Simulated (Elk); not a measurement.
# InPd (Pm-3m) in Elk: single point with PBE

Aim: the single point of InPd with PBE.

Everything below comes from runs of Elk 11.2.3 (patched build). Logs are shortened: lines on timing, memory, paths and dates and some standing lists are left out, and cuts for length are marked.

## 1. The structure

The structure is cubic, space group Pm-3m (No. 221). Conventional cell: a = 3.272 Å, b = 3.272 Å, c = 3.272 Å, α = 90.00°, β = 90.00°, γ = 90.00°. Around In (site symmetry m-3m) lie 8 Pd at 2.83 Å. Pd (site symmetry m-3m) has 8 In at 2.83 Å as nearest neighbours.

The cell comes from a database or a generator and needn't be the stable form of this composition.

## 2. Single point, PBE

The input, elk.in:

```
tasks
  0

xctype
  20

rgkmax
  8.0

gmaxvr
  14.0

lmaxapw
  9

lmaxo
  8

nrmtscf
  1.5

nempty
  8

epspot
  1e-06

epsengy
  1e-05

maxscl
  120

stype
  3

swidth
  0.001837466

tforce
  .true.

sppath
  './'

avec
  6.18296614553 0.00000000000 0.00000000000
  0.00000000000 6.18296614553 0.00000000000
  0.00000000000 0.00000000000 6.18296614553

atoms
  2
  'In.in'
  1
  0.0000000000 0.0000000000 0.0000000000   0.000 0.000 0.000
  'Pd.in'
  1
  0.5000000000 0.5000000000 0.5000000000   0.000 0.000 0.000

ngridk
  8 8 8
```

The input, In.in:

```
 'In'                                       : spsymb
 'indium'                                   : spname
  -49.0000                                  : spzn
   209300.4102                              : spmass
  0.285714E-06    2.5100    54.7600    600    : rminsp, rmt, rmaxsp, nrmt
  16                                        : nstsp
   1   0   1   2.00000  T                   : nsp, lsp, ksp, occsp, spcore
   2   0   1   2.00000  T
   2   1   1   2.00000  T
   2   1   2   4.00000  T
   3   0   1   2.00000  T
   3   1   1   2.00000  T
   3   1   2   4.00000  T
   3   2   2   4.00000  T
   3   2   3   6.00000  T
   4   0   1   2.00000  T
   4   1   1   2.00000  F
   4   1   2   4.00000  F
   4   2   2   4.00000  F
   4   2   3   6.00000  F
   5   0   1   2.00000  F
   5   1   1   1.00000  F
   1                                        : apword
    0.1500   0  F                           : apwe0, apwdm, apwve
   0                                        : nlx
   5                                        : nlorb
   0   2                                    : lorbl, lorbord
    0.1500   0  F                           : lorbe0, lorbdm, lorbve
    0.1500   1  F
   1   2                                    : lorbl, lorbord
    0.1500   0  F                           : lorbe0, lorbdm, lorbve
    0.1500   1  F
   2   2                                    : lorbl, lorbord
    0.1500   0  F                           : lorbe0, lorbdm, lorbve
    0.1500   1  F
   1   2                                    : lorbl, lorbord
    0.1500   0  F                           : lorbe0, lorbdm, lorbve
   -2.7840   0  T
   2   2                                    : lorbl, lorbord
    0.1500   0  F                           : lorbe0, lorbdm, lorbve
   -0.6687   0  T
```

The input, Pd.in:

```
 'Pd'                                       : spsymb
 'palladium'                                : spname
  -46.0000                                  : spzn
   193991.7927                              : spmass
  0.294884E-06    2.5100    40.2224    500    : rminsp, rmt, rmaxsp, nrmt
  14                                        : nstsp
   1   0   1   2.00000  T                   : nsp, lsp, ksp, occsp, spcore
   2   0   1   2.00000  T
   2   1   1   2.00000  T
   2   1   2   4.00000  T
   3   0   1   2.00000  T
   3   1   1   2.00000  T
   3   1   2   4.00000  T
   3   2   2   4.00000  T
   3   2   3   6.00000  T
   4   0   1   2.00000  F
   4   1   1   2.00000  F
   4   1   2   4.00000  F
   4   2   2   4.00000  F
   4   2   3   6.00000  F
   1                                        : apword
    0.1500   0  F                           : apwe0, apwdm, apwve
   0                                        : nlx
   6                                        : nlorb
   0   2                                    : lorbl, lorbord
    0.1500   0  F                           : lorbe0, lorbdm, lorbve
    0.1500   1  F
   1   2                                    : lorbl, lorbord
    0.1500   0  F                           : lorbe0, lorbdm, lorbve
    0.1500   1  F
   2   2                                    : lorbl, lorbord
    0.1500   0  F                           : lorbe0, lorbdm, lorbve
    0.1500   1  F
   0   2                                    : lorbl, lorbord
    0.1500   0  F                           : lorbe0, lorbdm, lorbve
   -3.1379   0  T
   1   2                                    : lorbl, lorbord
    0.1500   0  F                           : lorbe0, lorbdm, lorbve
   -1.8352   0  T
   2   2                                    : lorbl, lorbord
    0.1500   0  F                           : lorbe0, lorbdm, lorbve
   -0.1522   0  T
```

Potentials or basis: APW+lo.

Command:

```console
$ OMP_NUM_THREADS=2 elk
```

INFO.OUT:

```text
┌─────────────────────────┐
│ Elk code version 11.2.3 │
└─────────────────────────┘

All units are atomic (Hartree, Bohr, etc.)

┌─────────────────────────────────────────────────┐
│ Ground-state run starting from atomic densities │
└─────────────────────────────────────────────────┘

Lattice vectors :
   6.182966146       0.000000000       0.000000000
   0.000000000       6.182966146       0.000000000
   0.000000000       0.000000000       6.182966146

Reciprocal lattice vectors :
   1.016208913       0.000000000       0.000000000
   0.000000000       1.016208913       0.000000000
   0.000000000       0.000000000       1.016208913

Unit cell volume      :    236.3690478
Brillouin zone volume :    1.049419185

Muffin-tin inner radius fraction :   0.1000000000E-01

Nuclei treated as point charges

Species : 1 (In)
 parameters loaded from : In.in
 name : indium
 nuclear charge    :   -49.00000000
 electronic charge :    49.00000000
 atomic mass :    209300.4102
 muffin-tin radius :    2.510000000
 number of radial points in muffin-tin :    897
 inner part over the whole radius :   0.9943673128E-02
 number on inner part of muffin-tin    :    645
 approximate nuclear radius :   0.8768807633E-04
 number of mesh points to nuclear radius :    336
 atomic positions (lattice), magnetic fields (Cartesian) :
  1 :   0.00000000  0.00000000  0.00000000    0.00000000  0.00000000  0.00000000

Species : 2 (Pd)
 parameters loaded from : Pd.in
 name : palladium
 nuclear charge    :   -46.00000000
 electronic charge :    46.00000000
 atomic mass :    193991.7927
 muffin-tin radius :    2.510000000
 number of radial points in muffin-tin :    749
 inner part over the whole radius :   0.9896187307E-02
 number on inner part of muffin-tin    :    538
 approximate nuclear radius :   0.8586907259E-04
 number of mesh points to nuclear radius :    279
 atomic positions (lattice), magnetic fields (Cartesian) :
  1 :   0.50000000  0.50000000  0.50000000    0.00000000  0.00000000  0.00000000

Total number of atoms per unit cell :    2
Total muffin-tin volume :    132.4767818
 ratio of muffin-tin to unit cell volume :   0.5604658606

Spin treatment :
 spin-unpolarised

Number of Bravais lattice symmetries :   48
Number of crystal symmetries         :   48
Crystal has inversion symmetry
Real symmetric eigensolver will be used

k-point grid :      8     8     8
k-point offset :    0.000000000       0.000000000       0.000000000
k-point set is reduced with full crystal symmetry group
Total number of k-points :       35

Muffin-tin radius times maximum |G+k| :    8.000000000
 using average radius
Maximum |G+k| for APW functions       :    3.187250996
Maximum (1/2)|G+k|²                   :    5.079284456
Maximum |G| for potential and density :    14.00000000
Constant for pseudocharge density :    9
 order of it for each species :   16  16
 order of it for pair densities of each species (exact exchange by exxq0 0: 18) :   13  13
Radial integration step length :    1

G-vector grid sizes :     28    28    28
Number of G-vectors :    11019

Maximum angular momentum used for
 APW functions            :    9
 outer part of muffin-tin :    8
 inner part of muffin-tin :    2

Total nuclear charge    :   -95.00000000
Total core charge       :    58.00000000
Total valence charge    :    37.00000000
Total excess charge     :    0.000000000
Total electronic charge :    95.00000000

Effective Wigner radius, rₛ :   0.8406066029

Number of empty states         :     16
Total number of valence states :     35
Total number of core states    :     58

Third-order local-orbitals added for an l without core states : T
Total number of local-orbitals :     35

Exchange-correlation functional :     20     0     0
 Perdew-Burke-Ernzerhof, Phys. Rev. Lett. 77, 3865 (1996)
 gradient requirement :    1
 generalised gradient approximation (GGA)

Smearing type :    3
[... 16 lines left out ...]

Energies :
 Fermi                       :     0.21600640895264
 sum of occupied eigenvalues :     -6561.2134635967
 electron kinetic            :      11441.635625741
 core electron kinetic       :      11069.033979206
 Coulomb                     :     -22068.761298416
 Coulomb potential           :     -17616.401111181
 nuclear-nuclear             :     -1328.7473746555
 electron-nuclear            :     -23901.733433186
 Madelung                    :     -13260.560742825
 xc potential                :     -386.44797815615
 exchange                    :     -298.43438032967
 correlation                 :     -5.1194404661234
 electron entropic           :    -0.50160259612441E-03
 total energy                :     -10930.679995073

Density of states at Fermi energy :    46.32215157
 (states/Hartree/unit cell)

Estimated indirect band gap :   0.4094140256E-02
 from k-point 23 to k-point 21
Estimated direct band gap   :   0.2318394687E-01
 at k-point 33

Charges :
 core                        :    58.00000000
 valence                     :    37.00000000
 interstitial                :    3.335971199
 muffin-tins (core leakage)
  species : 1 (In)
   atom 1                    :    47.45615909     (  0.2217325010E-03)
  species : 2 (Pd)
   atom 1                    :    44.20786971     ( -0.2341328521E-05)
 total in muffin-tins        :    91.66402880
 total calculated charge     :    94.99988612
 total charge                :    95.00000000
 error                       :   0.1138779400E-03

┌─────────────────┐
│ Loop number : 2 │
└─────────────────┘

Energies :
 Fermi                       :     0.21541953304571
 sum of occupied eigenvalues :     -6561.2930246274
 electron kinetic            :      11441.820426938
 core electron kinetic       :      11069.038922628
 Coulomb                     :     -22069.150916763
 Coulomb potential           :     -17616.064668650
 nuclear-nuclear             :     -1328.7473746555
 electron-nuclear            :     -23902.876224088
 Madelung                    :     -13261.118582438
 xc potential                :     -387.04878291517
 exchange                    :     -298.46546186192
 correlation                 :     -5.1194253753704
 electron entropic           :    -0.50622564963046E-03
 total energy                :     -10930.915883288

Density of states at Fermi energy :    47.57983751
 (states/Hartree/unit cell)

Estimated indirect band gap :   0.3199202481E-02
 from k-point 33 to k-point 21
Estimated direct band gap   :   0.2247425227E-01
 at k-point 33

Charges :
 core                        :    58.00000000
 valence                     :    37.00000000
 interstitial                :    3.316762705
 muffin-tins (core leakage)
  species : 1 (In)
   atom 1                    :    47.44062700     (  0.2217051361E-03)
  species : 2 (Pd)
   atom 1                    :    44.24261029     ( -0.2341361547E-05)
 total in muffin-tins        :    91.68323729
 total calculated charge     :    94.99988576
 total charge                :    95.00000000
 error                       :   0.1142362703E-03

RMS change in Kohn-Sham potential (target) :   0.2724352863     (  0.1000000000E-05)
Absolute change in total energy (target)   :   0.2358882148     (  0.1000000000E-04)

[... 14 loops left out; their totals and residuals stand in TOTENERGY.OUT and RMSDVS.OUT ...]

┌──────────────────┐
│ Loop number : 17 │
└──────────────────┘

Energies :
 Fermi                       :     0.32232733434445
 sum of occupied eigenvalues :     -6552.3057184823
 electron kinetic            :      11451.280950807
 core electron kinetic       :      11068.430462345
 Coulomb                     :     -22077.301471692
 Coulomb potential           :     -17606.552411411
 nuclear-nuclear             :     -1328.7473746555
 electron-nuclear            :     -23929.128502943
 Madelung                    :     -13274.025265986
 xc potential                :     -397.03425787764
 exchange                    :     -299.20175711474
 correlation                 :     -5.1194579856292
 electron entropic           :    -0.37173376270071E-03
 total energy                :     -10930.342107719

Density of states at Fermi energy :    37.01172415
 (states/Hartree/unit cell)

Estimated indirect band gap :   0.1569594802E-02
 from k-point 23 to k-point 35
Estimated direct band gap   :   0.5850167870E-01
 at k-point 35

Charges :
 core                        :    58.00000000
 valence                     :    37.00000000
 interstitial                :    2.854515136
 muffin-tins (core leakage)
  species : 1 (In)
   atom 1                    :    47.21000289     (  0.2136271924E-03)
  species : 2 (Pd)
   atom 1                    :    44.93548197     ( -0.2341886681E-05)
 total in muffin-tins        :    92.14548486
 total calculated charge     :    94.99989095
 total charge                :    95.00000000
 error                       :   0.1090548850E-03

RMS change in Kohn-Sham potential (target) :   0.2824337194E-07 (  0.1000000000E-05)
Absolute change in total energy (target)   :   0.5325069651E-05 (  0.1000000000E-04)

Convergence targets achieved

┌──────────────────┐
│ Loop number : 18 │
└──────────────────┘

Energies :
 Fermi                       :     0.32232735036369
 sum of occupied eigenvalues :     -6552.3057170064
 electron kinetic            :      11451.280951644
 core electron kinetic       :      11068.430462645
 Coulomb                     :     -22077.301472019
 Coulomb potential           :     -17606.552411491
 nuclear-nuclear             :     -1328.7473746555
 electron-nuclear            :     -23929.128503419
 Madelung                    :     -13274.025266273
 xc potential                :     -397.03425715927
 exchange                    :     -299.20175711771
 correlation                 :     -5.1194579825082
 electron entropic           :    -0.37173378475633E-03
 total energy                :     -10930.342107209

Density of states at Fermi energy :    37.01172651
 (states/Hartree/unit cell)

Estimated indirect band gap :   0.1569578234E-02
 from k-point 23 to k-point 35
Estimated direct band gap   :   0.5850166091E-01
 at k-point 35

Charges :
 core                        :    58.00000000
 valence                     :    37.00000000
 interstitial                :    2.854515079
 muffin-tins (core leakage)
  species : 1 (In)
   atom 1                    :    47.21000295     (  0.2136271894E-03)
  species : 2 (Pd)
   atom 1                    :    44.93548197     ( -0.2341885907E-05)
 total in muffin-tins        :    92.14548492
 total calculated charge     :    94.99989095
 total charge                :    95.00000000
 error                       :   0.1090548825E-03

┌──────────────────────────────┐
│ Self-consistent loop stopped │
└──────────────────────────────┘

Warning : core states of species 1 leak from the muffin-tin :   0.2136271894E-03

Wrote STATE.OUT

Warning : forces can be off the total's slope at a low rgkmax or by a GGA

Forces :
 species :    1 (In)
  atom :    1
   Hellmann-Feynman          :    -0.00000000    0.00000000    0.00000000
   IBS                       :     0.00000000    0.00000000    0.00000000
   total force               :    -0.00000000    0.00000000    0.00000000
   total magnitude           :     0.00000000
 species :    2 (Pd)
  atom :    1
   Hellmann-Feynman          :     0.00000000    0.00000000    0.00000000
   IBS                       :    -0.00000000    0.00000000    0.00000000
   total force               :     0.00000000    0.00000000    0.00000000
   total magnitude           :     0.00000000
```

It took 13 s on 2 threads of Arm Neoverse V2, shared host; peak memory 0.09 GiB.

What came out:

```yaml
Free_energy: -297429.7609 eV
Band_gap_on_the_k_mesh: none (metal or under the smearing width)
Density_of_states_at_the_Fermi_level: 1.36 states/eV per cell
```

Caveat: some core charge leaks from the spheres.

## 3. The reference run

An earlier run on the cell as given: functional PBE; potentials or basis APW+lo converged; rgkmax 10; k mesh 8 × 8 × 8; occupations fermi-dirac, width 0.05 eV; no spin polarisation.

* Band gap on the k mesh: none (metal or under the smearing width)
* Density of states at the Fermi level: 1.36 states/eV per cell
